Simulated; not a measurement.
# V2N: a trial structure relaxed, part 2 of 2

Where does V2N go from the start given, structure listed in a database for this formula (P-31m, No. 162)?

DFT PBE, scalar-relativistic, plane waves, PAW. The steps go on from the part before.

### Step 3. Relaxing cell and atoms

Input file input.yaml:

```yaml
crystal:
  lattice:
    - [4.8872190803, 0.0, 0.0]
    - [-2.4436095402, 4.2324558774, 0.0]
    - [0.0, 0.0, 4.52632296]
  atoms:
    - { symbol: V, position: [0.66220112, 0.0, 0.75541129] }
    - { symbol: V, position: [0.66220112, 0.66220112, 0.24458871] }
    - { symbol: V, position: [0.0, 0.33779888, 0.24458871] }
    - { symbol: V, position: [0.0, 0.66220112, 0.75541129] }
    - { symbol: V, position: [0.33779888, 0.33779888, 0.75541129] }
    - { symbol: V, position: [0.33779888, 0.0, 0.24458871] }
    - { symbol: "N", position: [0.0, 0.0, 0.0] }
    - { symbol: "N", position: [0.33333333, 0.66666667, 0.5] }
    - { symbol: "N", position: [0.66666667, 0.33333333, 0.5] }
basis:
  ecutwfc: 420
kpoints:
  mp_grid: { grid: [12, 12, 8] }
hamiltonian:
  xc: pbe
scf:
  occupations: { method: gaussian, width: 0.1 }
output:
  forces: true
  stress: true
  eigenvalues: true
relax:
  adjacent_minimum: "off"
  f_tol: 0.01
  max_steps: 80
  cell: { stress_tol: 0.05 }
```

Started as:

```sh
$ dft run input.yaml --threads 1 --pin off --max-ram 2560MiB --backend cpu --events-out ev --progress --plain --runs-dir out
```

The log of the run:

```text
Warning: RAYON_NUM_THREADS=1 ignored (pool sized by the plan → 1); use --threads N
Engine: dft, aarch64-unknown-linux-gnu
Pseudopotentials: kind: paw
Pseudopotential: V, paw, valence charge 13, recommended cutoff 420 eV (normal), V.paw
Pseudopotential: N, paw, valence charge 5, recommended cutoff 420 eV (normal), N.paw
Functional definition: PBE
  parameter kappa = 0.804
  parameter beta = 0.06672455060314922
  exchange = pbe_x(kappa = kappa, mu = beta*pi^2/3)
  correlation = pbe_c(beta = beta)
Crystal: 9 atoms, lattice volume = 93.627 Å³
Basis set: ecut = 420 eV, 1845 PW (Γ), exchange–correlation on 72×72×64 points (8 copies of the dense FFT grid, shifted against one another)
Bands: 56, of which v1, the nominal top of the filled ones, is band 47 counted from 1 (46 counted from 0)
Symmetry: 12 space group operations
Space group: P-31m (ITA 162), of the structure as read, at distance tolerance 4.5e-5 Å
k-points: 131 of 1152
Non-local potential: V, projectors of the file, l = 0: 3, l = 1: 2, l = 2: 3, l = 3: 1
Non-local potential: N, projectors of the file, l = 0: 2, l = 1: 2, l = 2: 1
PAW form: soft (Blöchl's): semilocal exchange-correlation on the pseudo side does not see the compensation charge
PAW one-centre angular grid: V, 590 points (default); XC on 64 Gauss nodes
PAW one-centre angular grid: N, 110 points (default); XC on 64 Gauss nodes
Initial density: superposition of atomic densities (neutral atoms: chi_scale 0, normalization atom), corrected by the library's trained network
Initial wavefunctions: pseudopotential atomic-orbital guess
Functional: x = pbe(κ = 0.804, μ = 0.2195149727645171), c = pbe(β = 0.06672455060314922)
SCF iter   1: F=—  HF=-18635.275226 eV  |F-HF|=—  |Δ(HF+E_count)|=         —  Δρ=8.10e-3  dr2=4.29e-2  ethr=1.77e-3  ⟨swp⟩=5.2  Hψ=24449  notcnv=0
preconditioner: auto → Kerker (q_TF=auto, 2.725 Å⁻¹)  [metal: Δε(μ)=0.006 eV  Ē_g=6.452 eV  σ=0.100 eV  W_gap=0.03  n_scr=26 (ndim 8)  ℏωp=25.7 eV  f_vac=0.000  D(μ)=4.90/eV (n_scr^D=46)]
SCF iter   2: F=—  HF=-18635.267467 eV  |F-HF|=—  |Δ(HF+E_count)|=   7.76e-3  Δρ=4.01e-3  dr2=1.16e-2  ethr=4.62e-5  ⟨swp⟩=2.1  Hψ=10555  notcnv=0  defer=1
SCF iter   3: F=—  HF=-18635.265657 eV  |F-HF|=—  |Δ(HF+E_count)|=   1.81e-3  Δρ=9.77e-4  dr2=1.26e-3  ethr=1.24e-5  ⟨swp⟩=2.0  Hψ=9163  notcnv=0  defer=1
SCF iter   4: F=—  HF=-18635.265402 eV  |F-HF|=—  |Δ(HF+E_count)|=   2.55e-4  Δρ=2.68e-4  dr2=1.11e-4  ethr=1.35e-6  ⟨swp⟩=2.0  Hψ=9316  notcnv=0  defer=1
SCF iter   5: F=—  HF=-18635.265380 eV  |F-HF|=—  |Δ(HF+E_count)|=   2.26e-5  Δρ=1.12e-4  dr2=9.80e-6  ethr=1.19e-7  ⟨swp⟩=2.0  Hψ=9978  notcnv=0  defer=1
SCF iter   6: F=—  HF=-18635.265427 eV  |F-HF|=—  |Δ(HF+E_count)|=   4.78e-5  Δρ=3.18e-5  dr2=9.84e-7  ethr=1.05e-8  ⟨swp⟩=2.0  Hψ=9935  notcnv=0  defer=1
SCF iter   7: F=—  HF=-18635.265427 eV  |F-HF|=—  |Δ(HF+E_count)|=   1.38e-7  Δρ=1.25e-5  dr2=1.19e-7  ethr=1.06e-9  ⟨swp⟩=2.7  Hψ=12678  notcnv=0  defer=1
SCF iter   8: F=-18635.265427 eV  HF=-18635.265427 eV  |F-HF|=2.03e-9  |Δ(HF+E_count)|=   1.25e-8  Δρ=2.87e-6  dr2=5.76e-9  ethr=1.08e-10  ⟨swp⟩=9.0  Hψ=25374  notcnv=0
SCF 1 converged in 8 iterations: F = -18635.265427 eV  dr2 = 5.76e-9
relax step   1: F+E_penalty+E_count = -18635.26542717 eV  Δ(F+E_penalty+E_count) = +0.000e0 eV  max|allowed force component| = 1.239e-1 eV/Å  Δτ_max = 0.0000 Å  P = +1.919 GPa  Ω = 93.627 Å³  (8 SCF iters, dr2 threshold 1.00e-7 eV, accepted)
Crystal: 9 atoms, lattice volume = 94.259 Å³
Initial density: handed on by an earlier stage of this run
Initial wavefunctions: those handed on with the density
iter 1 solved again at ethr=1.70e-5 eV; its pass at ethr=3.10e-3 eV (dr2=1.58e-2 eV) is discarded
SCF iter   1: F=—  HF=-18635.278716 eV  |F-HF|=—  |Δ(HF+E_count)|=         —  Δρ=2.48e-3  dr2=1.47e-2  ethr=1.70e-5  ⟨swp⟩=1.4  Hψ=27990  notcnv=0
preconditioner: auto → Kerker (q_TF=auto, 2.722 Å⁻¹)  [metal: Δε(μ)=0.003 eV  Ē_g=6.409 eV  σ=0.100 eV  W_gap=0.01  n_scr=26 (ndim 8)  ℏωp=25.7 eV  f_vac=0.000  D(μ)=4.85/eV (n_scr^D=46)]
SCF iter   2: F=—  HF=-18635.276496 eV  |F-HF|=—  |Δ(HF+E_count)|=   2.22e-3  Δρ=1.58e-3  dr2=7.41e-3  ethr=1.58e-5  ⟨swp⟩=1.0  Hψ=7336  notcnv=0
SCF iter   3: F=—  HF=-18635.274428 eV  |F-HF|=—  |Δ(HF+E_count)|=   2.07e-3  Δρ=4.86e-4  dr2=2.66e-4  ethr=7.97e-6  ⟨swp⟩=2.0  Hψ=9891  notcnv=0
SCF iter   4: F=—  HF=-18635.274429 eV  |F-HF|=—  |Δ(HF+E_count)|=   7.74e-7  Δρ=1.45e-4  dr2=1.41e-5  ethr=2.86e-7  ⟨swp⟩=2.0  Hψ=10262  notcnv=0
SCF iter   5: F=—  HF=-18635.274429 eV  |F-HF|=—  |Δ(HF+E_count)|=   5.13e-7  Δρ=5.72e-5  dr2=2.66e-6  ethr=1.52e-8  ⟨swp⟩=2.0  Hψ=9920  notcnv=0
SCF iter   6: F=-18635.274429 eV  HF=-18635.274429 eV  |F-HF|=6.74e-8  |Δ(HF+E_count)|=   4.24e-7  Δρ=1.49e-5  dr2=2.17e-7  ethr=9.68e-10  ⟨swp⟩=6.3  Hψ=28898  notcnv=0
SCF 2 converged in 6 iterations: F = -18635.274429 eV  dr2 = 2.17e-7
relax step   2: F+E_penalty+E_count = -18635.27442862 eV  Δ(F+E_penalty+E_count) = -9.001e-3 eV  max|allowed force component| = 4.785e-2 eV/Å  Δτ_max = 0.0102 Å  P = +0.207 GPa  Ω = 94.259 Å³  energy of the carried Pulay correction = -1.538e-3 eV  (6 SCF iters, dr2 threshold 9.00e-7 eV, accepted)
Crystal: 9 atoms, lattice volume = 94.387 Å³
iter 1 solved again at ethr=2.90e-6 eV; its pass at ethr=3.10e-3 eV (dr2=2.69e-3 eV) is discarded
SCF iter   1: F=—  HF=-18635.275729 eV  |F-HF|=—  |Δ(HF+E_count)|=         —  Δρ=1.04e-3  dr2=2.52e-3  ethr=2.90e-6  ⟨swp⟩=1.9  Hψ=27261  notcnv=0
preconditioner: auto → Kerker (q_TF=auto, 2.722 Å⁻¹)  [metal: Δε(μ)=0.012 eV  Ē_g=6.407 eV  σ=0.100 eV  W_gap=0.07  n_scr=26 (ndim 8)  ℏωp=25.6 eV  f_vac=0.000  D(μ)=4.77/eV (n_scr^D=46)]
SCF iter   2: F=—  HF=-18635.275358 eV  |F-HF|=—  |Δ(HF+E_count)|=   3.70e-4  Δρ=6.75e-4  dr2=1.30e-3  ethr=2.71e-6  ⟨swp⟩=1.0  Hψ=7340  notcnv=0
SCF iter   3: F=—  HF=-18635.274975 eV  |F-HF|=—  |Δ(HF+E_count)|=   3.83e-4  Δρ=9.99e-5  dr2=8.24e-6  ethr=1.40e-6  ⟨swp⟩=2.0  Hψ=9878  notcnv=0
SCF iter   4: F=—  HF=-18635.275032 eV  |F-HF|=—  |Δ(HF+E_count)|=   5.70e-5  Δρ=3.82e-5  dr2=1.22e-6  ethr=8.86e-9  ⟨swp⟩=2.0  Hψ=10304  notcnv=0
iter 5 did not close the SCF: its close was put off for the readings that it lacked (scf_convergence_deferred on its scf_iter line)
SCF iter   5: F=-18635.275032 eV  HF=-18635.275032 eV  |F-HF|=9.25e-8  |Δ(HF+E_count)|=   1.09e-7  Δρ=1.21e-5  dr2=1.65e-7  ethr=1.31e-9  ⟨swp⟩=2.0  Hψ=9973  notcnv=0
SCF iter   6: F=-18635.275032 eV  HF=-18635.275032 eV  |F-HF|=5.36e-9  |Δ(HF+E_count)|=   2.54e-8  Δρ=3.70e-6  dr2=1.19e-8  ethr=1.77e-10  ⟨swp⟩=2.5  Hψ=23828  notcnv=0
SCF 3 converged in 6 iterations: F = -18635.275032 eV  dr2 = 1.19e-8
relax step   3: F+E_penalty+E_count = -18635.27503224 eV  Δ(F+E_penalty+E_count) = -6.036e-4 eV  max|allowed force component| = 9.546e-3 eV/Å  Δτ_max = 0.0046 Å  P = -0.093 GPa  Ω = 94.387 Å³  energy of the carried Pulay correction = -1.848e-3 eV  (6 SCF iters, dr2 threshold 1.70e-7 eV, accepted)
[... 11 lines left out ...]
relax step   4: F+E_penalty+E_count = -18635.27510698 eV  Δ(F+E_penalty+E_count) = -7.474e-5 eV  max|allowed force component| = 1.519e-3 eV/Å  Δτ_max = 0.0006 Å  P = -0.030 GPa  Ω = 94.368 Å³  energy of the carried Pulay correction = -1.801e-3 eV  (6 SCF iters, dr2 threshold 3.48e-8 eV, accepted)
[... 12 lines left out ...]
relax step   5: F+E_penalty+E_count = -18635.27513591 eV  Δ(F+E_penalty+E_count) = -2.893e-5 eV  max|allowed force component| = 2.855e-4 eV/Å  Δτ_max = 0.0001 Å  P = +0.001 GPa  Ω = 94.357 Å³  energy of the carried Pulay correction = -1.775e-3 eV  (6 SCF iters, dr2 threshold 7.29e-9 eV, accepted)
Initial wavefunctions: pseudopotential atomic-orbital guess (no wavefunctions were taken with the density)
iter 1 solved again at ethr=3.51e-7 eV; its pass at ethr=3.10e-3 eV (dr2=3.27e-4 eV) is discarded
SCF iter   1: F=—  HF=-18635.276885 eV  |F-HF|=—  |Δ(HF+E_count)|=         —  Δρ=5.57e-5  dr2=2.43e-7  ethr=3.51e-7  ⟨swp⟩=3.5  Hψ=42844  notcnv=0
eigensolver tolerance schedule: the retry pair's looser diagonalisation over-reported the residual by 1342.23 of it (diagonalisation noise at 0.18 of the residual, at the tolerance the schedule requests for it); recorded, not acted on — ethr = c·dr2/N_el stays at c = 1.0e-1
preconditioner: auto → Kerker (q_TF=auto, 2.722 Å⁻¹)  [metal: Δε(μ)=0.010 eV  Ē_g=6.407 eV  σ=0.100 eV  W_gap=0.06  n_scr=26 (ndim 8)  ℏωp=25.6 eV  f_vac=0.000  D(μ)=4.75/eV (n_scr^D=46)]
SCF iter   2: F=—  HF=-18635.276954 eV  |F-HF|=—  |Δ(HF+E_count)|=   6.94e-5  Δρ=2.86e-5  dr2=6.61e-8  ethr=2.62e-10  ⟨swp⟩=2.3  Hψ=10588  notcnv=0
SCF iter   3: F=—  HF=-18635.276955 eV  |F-HF|=—  |Δ(HF+E_count)|=   9.60e-7  Δρ=5.33e-6  dr2=2.49e-9  ethr=7.10e-11  ⟨swp⟩=2.0  Hψ=9819  notcnv=0
iter 4 did not close the SCF: its close was put off for the readings that it lacked (scf_convergence_deferred on its scf_iter line)
SCF iter   4: F=-18635.276955 eV  HF=-18635.276955 eV  |F-HF|=1.06e-10  |Δ(HF+E_count)|=   2.52e-8  Δρ=5.48e-7  dr2=6.09e-11  ethr=2.68e-12  ⟨swp⟩=2.0  Hψ=12680  notcnv=0
iter 5 did not close the SCF: its close was put off for the readings that it lacked (scf_convergence_deferred on its scf_iter line)
SCF iter   5: F=-18635.276955 eV  HF=-18635.276955 eV  |F-HF|=1.46e-11  |Δ(HF+E_count)|=  1.31e-10  Δρ=2.43e-7  dr2=4.08e-11  ethr=1.00e-12  ⟨swp⟩=1.0  Hψ=7336  notcnv=0
iter 6 did not close the SCF: its close was put off for the readings that it lacked (scf_convergence_deferred on its scf_iter line)
SCF iter   6: F=-18635.276955 eV  HF=-18635.276955 eV  |F-HF|=3.64e-12  |Δ(HF+E_count)|=  3.64e-12  Δρ=7.37e-8  dr2=5.05e-12  ethr=1.00e-12  ⟨swp⟩=1.0  Hψ=7336  notcnv=0
iter 7 did not close the SCF: its close was put off for the readings that it lacked (scf_convergence_deferred on its scf_iter line)
SCF iter   7: F=-18635.276955 eV  HF=-18635.276955 eV  |F-HF|=0.00e0  |Δ(HF+E_count)|=  3.64e-12  Δρ=2.01e-8  dr2=2.85e-13  ethr=1.00e-12  ⟨swp⟩=1.0  Hψ=7336  notcnv=0
SCF iter   8: F=-18635.276955 eV  HF=-18635.276955 eV  |F-HF|=3.64e-12  |Δ(HF+E_count)|=  3.64e-12  Δρ=5.12e-9  dr2=3.21e-14  ethr=1.00e-12  ⟨swp⟩=2.1  Hψ=16232  notcnv=0
SCF 6 converged in 8 iterations: F = -18635.276955 eV  dr2 = 3.21e-14
relax step   6: F+E_penalty+E_count = -18635.27695515 eV  Δ(F+E_penalty+E_count) = -1.819e-3 eV  max|allowed force component| = 2.909e-4 eV/Å  Δτ_max = 0.0000 Å  P = +0.028 GPa  Ω = 94.357 Å³  stress off target by 2.84e-2 GPa  SCF on the basis re-selected at this cell (its energy is not comparable with the rows above)  (8 SCF iters)
basis re-selected at this cell: Δ(F+E_penalty+E_count) = -1.819e-3 eV, ΔP = +0.027 GPa vs the last step (what re-selecting the basis moved, of the pressure what is left beyond the Pulay correction that the steps carried, after the strain that the cell walked since its last selection, with what the two solves' SCF thresholds leave and, on support functions, any second-order correction that the steps lacked; it is no measure of the basis error at this ecutwfc). This SCF's stress stands 2.84e-2 GPa from its target on what of the cell is left free (relax.cell.stress_tol is 5.00e-2 GPa) and its largest allowed force component is 2.91e-4 eV/Å (relax.f_tol is 1.00e-2 eV/Å): within both
SCF converged after 8 iterations
Free energy (F): -18635.276955 eV
Harris-Foulkes:  -18635.276955 eV  (|F-HF|=3.64e-12)
Internal energy: -18635.253217 eV  (E = F + TS)
E sigma→0 (E₀):  -18635.265086 eV
Entropy (-TS):   -0.023738 eV (-2.638 meV/atom)
Fermi energy:    17.288873 eV
--- Per-component energies (eV) ---
  E_band       = -790.893287
  E_kinetic    = 2421.346694
  E_local      = -5823.130357  (includes V_loc(G=0)·N_el)
  E_nonlocal   = -145.335320
  E_hartree    = 2612.187081
  E_xc         = -967.965308
  E_vxc        = -1228.554847  (∫ρ·V_xc dr)
  E_paw        = -7055.673595  (= ΣΔE_a)
  E_vpaw       = -1239.595681  (= ΣTr[D̂ρ^β])
  E_aug_tail   = 0.002064  (compensation charges beyond the density's cutoff)
  E_ewald      = -9676.684475
  E_smearing   = -0.023738  (= −TS)
  E_closure    = 0.000000  (closes the sum)
  Σ components = -18635.276955   (vs F -18635.276955, Δ=0.00e0)
--- Forces (eV/Å), atoms counted from 1 ---
  atom   1  V     -0.00023739    -0.00000000    -0.00029090
  atom   2  V     -0.00011870    -0.00020559     0.00029090
  atom   3  V     -0.00011870     0.00020559     0.00029090
  atom   4  V      0.00011870    -0.00020559    -0.00029090
  atom   5  V      0.00011870     0.00020559    -0.00029090
  atom   6  V      0.00023739     0.00000000     0.00029090
  atom   7  N      0.00000000     0.00000000     0.00000000
  atom   8  N     -0.00000000    -0.00000000    -0.00000000
  atom   9  N      0.00000000     0.00000000     0.00000000
  max |Σ_I F_I| component: 1.39e-17 eV/Å
--- Stress (GPa, compression-positive) ---
        0.028367      -0.000000       0.000000
       -0.000000       0.028367       0.000000
        0.000000       0.000000       0.027258
  P = ⅓ Tr σ = 0.0280 GPa (0.280 kbar)
--- Band table (eV; the first three rows and the last of 131) ---
  k-point 0: bands = ["-47.3469", "-47.2305", "-47.2147", "-47.2147", "-47.2118", "-47.2118", "-21.6794", "-21.4242", "-21.2970", "-21.2970", "-21.2914", "-21.2914", "-21.1906", "-21.1714", "-21.1567", "-21.1160", "-21.1160", "-21.0893", "-21.0893", "-20.8682", "-20.8682", "-20.8005", "-20.8005", "-20.7690", "0.2104", "1.5848", "1.8187", "9.9199", "10.6244", "10.6244", "11.1112", "11.1112", "11.6935", "11.7680", "11.7680", "12.0077", "13.0512", "14.8572", "15.2964", "15.2964", "15.9487", "15.9648", "15.9648", "16.7105", "16.9387", "16.9387", "17.0441", "17.0441", "17.4498", "17.4498", "17.4899", "18.7502", "18.7502", "18.8409", "19.0337", "19.0337"]
  k-point 1: bands = ["-47.3425", "-47.2350", "-47.2147", "-47.2147", "-47.2117", "-47.2117", "-21.6576", "-21.4158", "-21.3679", "-21.3679", "-21.2269", "-21.2269", "-21.1994", "-21.1877", "-21.1487", "-21.1487", "-21.1450", "-21.0561", "-21.0561", "-20.8660", "-20.8660", "-20.7958", "-20.7958", "-20.7886", "0.2682", "1.5871", "1.7635", "9.9425", "10.4328", "10.4328", "11.3100", "11.3100", "11.6648", "11.7615", "11.7615", "11.7657", "13.3732", "14.9409", "15.3568", "15.3568", "15.9153", "15.9402", "15.9402", "16.6518", "16.7443", "16.7443", "17.2460", "17.2460", "17.4441", "17.6051", "17.6051", "18.6494", "18.6574", "18.6574", "19.0021", "19.0021"]
  k-point 2: bands = ["-47.3300", "-47.2476", "-47.2149", "-47.2149", "-47.2116", "-47.2116", "-21.5962", "-21.4308", "-21.4308", "-21.3918", "-21.2342", "-21.2241", "-21.2205", "-21.2205", "-21.1381", "-21.1381", "-21.1123", "-21.0241", "-21.0241", "-20.8628", "-20.8628", "-20.8418", "-20.7825", "-20.7825", "0.4301", "1.5928", "1.6079", "10.0080", "10.1691", "10.1691", "11.3747", "11.5279", "11.5279", "11.5989", "11.8114", "11.8114", "14.0045", "15.1580", "15.5095", "15.5095", "15.8541", "15.9105", "15.9105", "16.4839", "16.5264", "16.5264", "17.2162", "17.5494", "17.5494", "17.9094", "17.9094", "18.2654", "18.5221", "18.5221", "18.8801", "18.8801"]
  k-point 130: bands = ["-47.2704", "-47.2704", "-47.2674", "-47.2086", "-47.2086", "-47.2056", "-21.5502", "-21.4141", "-21.4141", "-21.3244", "-21.3244", "-21.2924", "-21.2924", "-21.1963", "-21.1077", "-21.0424", "-21.0424", "-21.0241", "-20.9732", "-20.9507", "-20.9507", "-20.9059", "-20.7581", "-20.7581", "1.2147", "1.2147", "1.2478", "9.9859", "9.9859", "10.0291", "11.2399", "11.2399", "11.4434", "12.1129", "12.2630", "12.2630", "14.3344", "14.3344", "14.7763", "14.9153", "15.1214", "15.1214", "16.0926", "16.1022", "16.1022", "17.9485", "17.9485", "18.0768", "18.1736", "18.2297", "18.2297", "18.5371", "18.5371", "18.6414", "19.0539", "19.1371"]
--- Relaxed structure (5 steps of the walk, 5 accepted, 1 SCFs on fresh bases) ---
  F+E_penalty+E_count = -18635.27695515 eV   max|allowed force component| = 2.909e-4 eV/Å   (the final SCF, on the basis selected at the relaxed cell)
  cell:  # Å, volume = 94.3569 Å³
    - [4.900812886620918, 2.894781110052284e-11, 5.3369903750697576e-30]
    - [-2.450406443335529, 4.244228458993388, -7.826815575301864e-19]
    - [9.887149548805035e-30, -8.370245566225963e-19, 4.536350727601391]
  atoms:
    - { symbol: V, position: [0.6643830660473661, 1.1785865441930315e-19, 0.7529854641696215] }
    - { symbol: V, position: [0.6643830660473662, 0.6643830660473661, 0.24701453583037872] }
    - { symbol: V, position: [2.4357457937004675e-20, 0.335616933952634, 0.24701453583037872] }
    - { symbol: V, position: [5.55854011603522e-17, 0.6643830660473661, 0.7529854641696215] }
    - { symbol: V, position: [0.3356169339526341, 0.33561693395263403, 0.7529854641696215] }
    - { symbol: V, position: [0.335616933952634, -1.890509315488556e-19, 0.24701453583037872] }
    - { symbol: N, position: [-4.737732198066759e-20, -3.559613795192295e-20, -5.589095368335901e-20] }
    - { symbol: N, position: [0.3333333333333334, 0.6666666666666667, 0.5000000000000001] }
    - { symbol: N, position: [0.6666666666666667, 0.33333333333333337, 0.5000000000000001] }
```

Run time: 4.3 min. Hardware: 1 thread of Arm Neoverse V1, shared host; peak memory 0.72 GiB.

The steps of the relaxation:

| step | E - E(step 1) (eV/cell) | largest force component (eV/Å) | pressure (GPa) | volume (Å³) |
| --- | --- | --- | --- | --- |
| 1 | 0.0000 | 0.1239 | 1.92 | 93.63 |
| 2 | -0.0090 | 0.0479 | 0.21 | 94.26 |
| 3 | -0.0096 | 0.0095 | -0.09 | 94.39 |
| 4 | -0.0097 | 0.0015 | -0.03 | 94.37 |
| 5 | -0.0097 | 0.0003 | 0.00 | 94.36 |
| 6 | -0.0115 | 0.0003 | 0.03 | 94.36 |

Step 1 is the start. Step 6 repeats the geometry before it on a plane-wave basis chosen anew for that cell, so its energy need not be comparable with the rows above.

|  | before | after | change |
| --- | --- | --- | --- |
| a (Å) | 4.887 | 4.901 | +0.3 % |
| b (Å) | 4.887 | 4.901 | +0.3 % |
| c (Å) | 4.526 | 4.536 | +0.2 % |
| volume (Å³/atom) | 10.40 | 10.48 | +0.8 % |
| shortest distance (Å) | 1.988 | 1.990 | +0.1 % |
| space group (0.01 Å) | P-31m | P-31m | same |

Forces and stress were held to the start's 12 operations: a distortion of lower symmetry was not tested.

### Step 4. Results

The summary covers parts 1 to 2. Changes of volume or cell count from the first structure of part 1.

Formation energies count from the elements, computed with the same settings in runs not shown here.

```
                          quantity                                                                       value
                              cell  a = 4.901 Å, b = 4.901 Å, c = 4.536 Å, α = 90.00°, β = 90.00°, γ = 120.00°
                       space group                                                             P-31m (No. 162)
                            volume                                                               10.48 Å³/atom
                   gap on the mesh                                                                none (metal)
formation energy from the elements                                                              -0.973 eV/atom
```

In words: The space group stayed P-31m, and from the first guess the volume went from 10.40 to 10.48 Å³/atom. With -0.97 eV/atom it lies under the elements, which doesn't yet make it stable against other compounds of them. A spin-polarised run here lost its starting moments, which speaks against magnetism, though one start doesn't rule it out.
